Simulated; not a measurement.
# CdS (Hawleyite) (F-43m): notebook

Aim: see how the results for CdS (Hawleyite) move with the level of theory and the settings. Levels: rPW86-PBE+D3(BJ), PBE+D3(BJ). Tasks: projected density of states, single point, equation of state.

Program: an electronic-structure code. These are calculated values, not measurements. Logs are shortened: lines on timing, memory, paths and dates and some standing lists are left out, and cuts for length are marked.

## (1) The structure

It takes space group F-43m (No. 216, cubic). The conventional cell has a = 5.833 Å, b = 5.833 Å, c = 5.833 Å, α = 90.00°, β = 90.00°, γ = 90.00°. Around Cd (site symmetry -43m) lie 4 S at 2.53 Å. S (site symmetry -43m) is surrounded by 4 Cd at 2.53 Å.

## (2) Projected density of states, rPW86-PBE+D3(BJ) (atoms moved at random, drawn with an rms of 0.15 Å)

input.yaml

```yaml
crystal:
  lattice:
    - [0.0, 2.9165, 2.9165]
    - [2.9165, 0.0, 2.9165]
    - [2.9165, 2.9165, 0.0]
  atoms:
    - { symbol: Cd, position: [-0.004995, 0.047571, -0.020678] }
    - { symbol: S, position: [0.736043, 0.747126, 0.761629] }
hamiltonian:
  xc: { exchange: rpw86, correlation: pbe }
  pseudopotentials: { kind: nc, source: spms }
  dispersion: d3bj
kpoints:
  mp_grid: { grid: [8, 8, 8] }
scf:
  occupations: { method: methfessel_paxton, width: 0.01 }
  n_extra_bands: 6
output:
  forces: true
  stress: true
  eigenvalues: true
  dos: { projected: true, de: 0.05, nscf_kmesh: { grid: [12, 12, 12] } }
```

Potentials or basis: SPMS NC.

Launch:

```sh
> dft run input.yaml --threads 1 --pin off --max-ram 2560MiB --backend cpu --events-out ev --progress --plain --runs-dir out
```

The log of the run:

```text
Warning: RAYON_NUM_THREADS=1 ignored (pool sized by the plan → 1); use --threads N
scf.n_extra_bands = 6 over 13 filled bands (N_el = 26.0): the run solves 19 bands
Engine: dft, x86_64-unknown-linux-gnu
Pseudopotentials: kind: nc
Pseudopotential: Cd, nc, valence charge 20, recommended cutoff 653.073269903712 eV (normal), Cd.nc.paw
Pseudopotential: S, nc, valence charge 6, recommended cutoff 544.22772491976 eV (normal), S.nc.paw
Functional definition: unnamed
  exchange = rpw86_x
  correlation = pbe_c
Crystal: 2 atoms, lattice volume = 49.615 Å³
Basis set: ecut = 653.073269903712 eV, 1893 PW (Γ), exchange–correlation on 72×72×72 points (8 copies of the dense FFT grid, shifted against one another)
Bands: 19, of which v1, the nominal top of the filled ones, is band 13 counted from 1 (12 counted from 0)
Symmetry: 1 space group operations
Space group: P1 (ITA 1), of the structure as read, at distance tolerance 3.7e-5 Å
k-points: 260 of 512 (time reversal used)
Non-local potential: Cd, projectors of the file, l = 0: 2, l = 1: 2, l = 2: 2
Non-local potential: S, projectors of the file, l = 0: 2, l = 1: 2, l = 2: 2
Initial density: superposition of atomic densities (chi_scale 0.1, normalization cell, long waves kept (reshape's long-wave potential 0.00 eV rms))
Initial wavefunctions: pseudopotential atomic-orbital guess
Functional: x = rpw86, c = pbe(β = 0.06672455060314922)
SCF iter   1: F=—  HF=-4872.089999 eV  |F-HF|=—  |Δ(HF+E_count)|=         —  Δρ=3.26e-2  dr2=3.92e-1  ethr=3.10e-3  ⟨swp⟩=6.9  Hψ=28660  notcnv=0
preconditioner: auto → none  [insulator: Δε(μ)=1.324 eV  Ē_g=14.279 eV  σ=0.010 eV  W_gap=1.00  n_scr=14 (ndim 8)  ℏωp=22.4 eV  f_vac=0.066  D(μ)=0.00/eV (n_scr^D=0)  ε∞_Penn≈3.5]
SCF iter   2: F=—  HF=-4871.991194 eV  |F-HF|=—  |Δ(HF+E_count)|=   9.88e-2  S|Δr|=    0.00e0  Δρ=1.20e-2  dr2=3.05e-2  ethr=1.51e-3  ⟨swp⟩=3.8  Hψ=10807  notcnv=0  defer=371
SCF iter   3: F=—  HF=-4871.991357 eV  |F-HF|=—  |Δ(HF+E_count)|=   1.63e-4  S|Δr|=    0.00e0  Δρ=4.65e-3  dr2=5.15e-3  ethr=1.17e-4  ⟨swp⟩=2.0  Hψ=5759  notcnv=0  defer=371
SCF iter   4: F=—  HF=-4871.991823 eV  |F-HF|=—  |Δ(HF+E_count)|=   4.66e-4  S|Δr|=    0.00e0  Δρ=1.30e-3  dr2=7.28e-4  ethr=1.98e-5  ⟨swp⟩=3.3  Hψ=9186  notcnv=0  defer=371
SCF iter   5: F=—  HF=-4871.991631 eV  |F-HF|=—  |Δ(HF+E_count)|=   1.91e-4  S|Δr|=    0.00e0  Δρ=2.15e-4  dr2=7.30e-6  ethr=2.80e-6  ⟨swp⟩=2.0  Hψ=7837  notcnv=0  defer=371
SCF iter   6: F=—  HF=-4871.991645 eV  |F-HF|=—  |Δ(HF+E_count)|=   1.30e-5  S|Δr|=    0.00e0  Δρ=3.72e-5  dr2=3.91e-7  ethr=2.81e-8  ⟨swp⟩=2.0  Hψ=7691  notcnv=0  defer=371
SCF iter   7: F=-4871.991644 eV  HF=-4871.991644 eV  |F-HF|=2.56e-9  |Δ(HF+E_count)|=   1.38e-7  S|Δr|=    0.00e0  Δρ=9.01e-6  dr2=1.14e-8  ethr=3.85e-10  ⟨swp⟩=11.2  Hψ=26558  notcnv=0
SCF 1 converged in 7 iterations: F = -4871.991644 eV  dr2 = 1.14e-8
NSCF: frozen V_eff on 868 k-points
SCF converged after 7 iterations
Stability not checked: this state was not tested for a lower state beside it, because cold or Methfessel-Paxton smearing, or corrected tetrahedra, fill the levels in a way that the test cannot read (fill_not_monotonic; see scf.lower_state_search)
Free energy (F): -4871.991644 eV
Harris-Foulkes:  -4871.991644 eV  (|F-HF|=2.56e-9)
Internal energy: -4871.991644 eV  (E = F + TS)
E sigma→0 (E₀):  -4871.991644 eV
Fermi energy:    7.853086 eV
Step filling:    the computed levels leave a gap of 1.0540 eV = 105.4 smearing widths at the electron count; against every level under it full and every level over it empty, smearing changes F+E_penalty+E_count by +0.00e0 meV and its σ→0 estimate by +0.00e0 meV
--- Per-component energies (eV) ---
  E_band       = -499.453847
  E_kinetic    = 1551.056833
  E_local      = -4360.545814  (includes V_loc(G=0)·N_el)
  E_nonlocal   = -307.821235
  E_hartree    = 1624.869812
  E_xc         = -676.893051
  E_vxc        = -631.880815  (∫ρ·V_xc dr)
  E_ewald      = -2701.968858
  E_disp       = -0.689331  (pairwise vdW)
  E_smearing   = -0.000000  (= −TS)
  E_closure    = 0.000000  (closes the sum)
  Σ components = -4871.991644   (vs F -4871.991644, Δ=0.00e0)
--- Forces (eV/Å), atoms counted from 1 ---
  atom   1  Cd    -0.57554665     0.60918015    -1.01924744
  atom   2  S      0.57555602    -0.60919059     1.01926461
  max |Σ_I F_I| component: 1.72e-5 eV/Å
--- Stress (GPa, compression-positive) ---
        4.021156      -4.697819       2.437888
       -4.697819       3.948708      -2.204561
        2.437888      -2.204561       3.062491
  P = ⅓ Tr σ = 3.6775 GPa (36.775 kbar)
--- Band table (eV; the first three rows and the last of 260) ---
  k-point 0: bands = ["-94.1996", "-55.2630", "-55.2407", "-55.2380", "-5.1441", "-0.6788", "-0.5134", "-0.4163", "-0.0728", "-0.0583", "7.1562", "7.3092", "7.3261", "8.3801", "13.7794", "13.8095", "13.9996", "18.5487", "18.6252"]
  k-point 1: bands = ["-94.1996", "-55.2630", "-55.2407", "-55.2381", "-5.0857", "-0.6574", "-0.4974", "-0.3698", "-0.0727", "-0.0542", "6.3103", "7.0453", "7.2427", "9.1950", "13.4850", "13.9076", "14.2183", "18.0818", "18.1472"]
  k-point 2: bands = ["-94.1996", "-55.2630", "-55.2408", "-55.2382", "-4.9438", "-0.6077", "-0.4724", "-0.1999", "-0.0653", "-0.0343", "4.9066", "6.7700", "7.0586", "9.9383", "13.4392", "14.0053", "14.5814", "17.8303", "17.9842"]
  k-point 259: bands = ["-94.1996", "-55.2631", "-55.2409", "-55.2384", "-4.7396", "-0.5382", "-0.4475", "-0.0550", "0.0028", "0.3455", "3.0953", "6.3892", "6.8216", "10.1204", "13.7704", "14.5822", "14.6503", "18.2556", "19.4466"]
```

It took 53 s on 1 thread of AMD EPYC 9R45 (Zen 5), shared host; peak memory 0.96 GiB.

Results:

| Quantity | Value |
| --- | --- |
| Free energy | -4871.9916 eV |
| Pressure | 3.7 GPa |
| Largest force | 1.320 eV/Å |
| Band gap on the k mesh | 1.05 eV, direct |

Forces in eV/Å, atoms in the order of the input:
```
Cd  -0.576  0.609 -1.019
S    0.576 -0.609  1.019
```

Levels at points of the mesh, in eV from the valence-band top:
| k point | band 9 | band 10 | band 11 | band 12 | band 13 | band 14 | band 15 | band 16 | band 17 | band 18 |
| --- | --- | --- | --- | --- | --- | --- | --- | --- | --- | --- |
| (0.00, 0.00, 0.00) | -7.40 | -7.38 | -0.17 | -0.02 | 0.00 | 1.05 | 6.45 | 6.48 | 6.67 | 11.22 |
| (0.00, 0.00, -0.50) | -7.32 | -6.98 | -4.20 | -0.91 | -0.51 | 2.77 | 6.45 | 7.24 | 7.28 | 10.94 |
| (0.00, -0.50, 0.00) | -7.37 | -7.08 | -4.76 | -1.02 | -0.78 | 3.17 | 6.88 | 7.35 | 7.50 | 10.82 |
| (0.00, -0.50, -0.50) | -7.31 | -6.96 | -4.02 | -1.91 | -1.82 | 3.43 | 4.25 | 9.06 | 10.57 | 10.85 |
| (-0.50, 0.00, 0.00) | -7.33 | -7.01 | -4.48 | -1.02 | -0.56 | 2.96 | 6.50 | 7.34 | 7.50 | 10.86 |
| (-0.50, 0.00, -0.50) | -7.31 | -6.96 | -4.02 | -1.90 | -1.83 | 3.42 | 4.26 | 9.06 | 10.56 | 10.86 |
| (-0.50, -0.50, 0.00) | -7.32 | -6.95 | -3.95 | -1.91 | -1.88 | 3.36 | 4.37 | 9.05 | 10.42 | 10.97 |
| (-0.50, -0.50, -0.50) | -7.32 | -6.98 | -4.23 | -0.94 | -0.50 | 2.79 | 6.44 | 7.26 | 7.32 | 10.93 |

States per cell in windows of 1 eV (zero at the valence-band top; states under -8 eV left out):
| from (eV) | total | Cd 4d | S 3p | Cd 5s | S 3s |
| --- | --- | --- | --- | --- | --- |
| -8.0 | 9.13 | 8.70 | 0.32 | 0.04 | 0.05 |
| -7.0 | 0.87 | 0.77 | 0.01 | 0.01 | 0.08 |
| -6.0 | 0.00 | 0.00 | 0.00 | 0.00 | 0.00 |
| -5.0 | 0.37 | 0.01 | 0.24 | 0.11 | 0.01 |
| -4.0 | 1.25 | 0.07 | 0.78 | 0.33 | 0.05 |
| -3.0 | 1.03 | 0.06 | 0.84 | 0.06 | 0.03 |
| -2.0 | 2.22 | 0.12 | 1.96 | 0.03 | 0.01 |
| -1.0 | 1.14 | 0.07 | 1.02 | 0.01 | 0.00 |
| 0.0 | 0.00 | 0.00 | 0.00 | 0.00 | 0.00 |
| 1.0 | 0.02 | 0.00 | 0.00 | 0.01 | 0.00 |
| 2.0 | 0.17 | 0.00 | 0.04 | 0.09 | 0.02 |
| 3.0 | 0.90 | 0.00 | 0.18 | 0.39 | 0.06 |
| 4.0 | 1.23 | 0.00 | 0.24 | 0.42 | 0.02 |
| 5.0 | 1.30 | 0.00 | 0.13 | 0.14 | 0.00 |
| 6.0 | 1.09 | 0.00 | 0.03 | 0.02 | 0.00 |
| 7.0 | 1.94 | 0.00 | 0.06 | 0.05 | 0.00 |

Caveat: the potentials were made for another functional, which shifts forces and pressure.

[end of part 1 of 2]
